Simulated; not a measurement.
Li2FeS2:

```xyz
5
Lattice="-1.6948 2.3294 5.5188 1.6948 -2.3294 5.5188 1.6948 2.3294 -5.5188" Properties=species:S:1:pos:R:3 pbc="T T T"
Fe    0.0000    0.0000    0.0000
S     1.6948    0.0000    1.5032
S     0.0000    2.3294    4.0157
Li    0.0000    0.0000    3.3288
Li    0.0000    0.0000    7.7088
```

The cell comes from a database or a generator and needn't be the stable form of this composition.

Alike in all runs: program unnamed; functional PBE; potentials or basis built-in PAW; cutoff 420 eV (not typed: the program's choice for these potentials); k mesh 8 × 8 × 8; occupations fermi-dirac, width 0.05 eV.

Problem. Only the start or the spin constraint differs. Which run ends lowest in energy?
A. collinear spin, program default start; fixed moment 0
B. collinear spin, ferromagnetic start of up to 2.2 μB; fixed moment 2.2
C. collinear spin, ferromagnetic start of up to 3 μB; fixed moment 3
D. collinear spin, ferromagnetic start of up to 0.8 μB; fixed moment 0.8
E. collinear spin, ferromagnetic start of up to 1.5 μB; fixed moment 1.5
F. collinear spin, ferromagnetic start of up to 3.8 μB; fixed moment 3.8

Solution. B.

```csv
start,free energy over the lowest (meV/atom),net moment (μB),site or absolute moments (μB),gap
"collinear spin, program default start; fixed moment 0",141.7,0.00,-,-
"collinear spin, ferromagnetic start of up to 1.5 μB; fixed moment 1.5",44.0,1.50,Fe +1.41; S -0.01; Li +0.00,-
"collinear spin, ferromagnetic start of up to 6 μB; fixed moment 6",706.5,6.00,Fe +3.72; S +0.33; Li +0.06,-
"collinear spin, ferromagnetic start of up to 0.8 μB; fixed moment 0.8",96.9,0.80,Fe +0.77; S -0.01; Li +0.00,-
"collinear spin, ferromagnetic start of up to 4.5 μB; fixed moment 4.5",205.4,4.50,Fe +3.33; S +0.19; Li +0.03,-
"collinear spin, ferromagnetic start of up to 2.2 μB; fixed moment 2.2",0.0,2.20,Fe +2.03; S -0.00; Li +0.01,-
"collinear spin, ferromagnetic start of up to 3 μB; fixed moment 3",24.0,3.00,Fe +2.61; S +0.05; Li +0.01,-
"collinear spin, ferromagnetic start of up to 3.8 μB; fixed moment 3.8",59.3,3.80,Fe +3.07; S +0.13; Li +0.02,-
```

All polarised runs hold their moment fixed, so the table maps the energy against it. A still lower state may exist.

Caveats: the total moment is fixed, so each spin has its own Fermi level; a cell with one magnetic atom can't hold antiferromagnetic order, which such compounds often take (some runs); forces of over 1 eV/Å show positions far from the minimum, so gaps and moduli don't describe the material at rest (some runs); the magnetic or orbital state may not be the lowest (some runs).

Run times: 8 timed runs behind this (PBE single point; inputs of 5 atoms) took 11 to 28 s of wall time each (median 20 s), on 2 threads of Arm Neoverse V1. Launch command: `dft run input.yaml --threads 2 --pin off --max-ram 5632MiB --backend cpu --events-out ev --progress --plain --runs-dir out`. The hosts were shared, and the program was a development build.
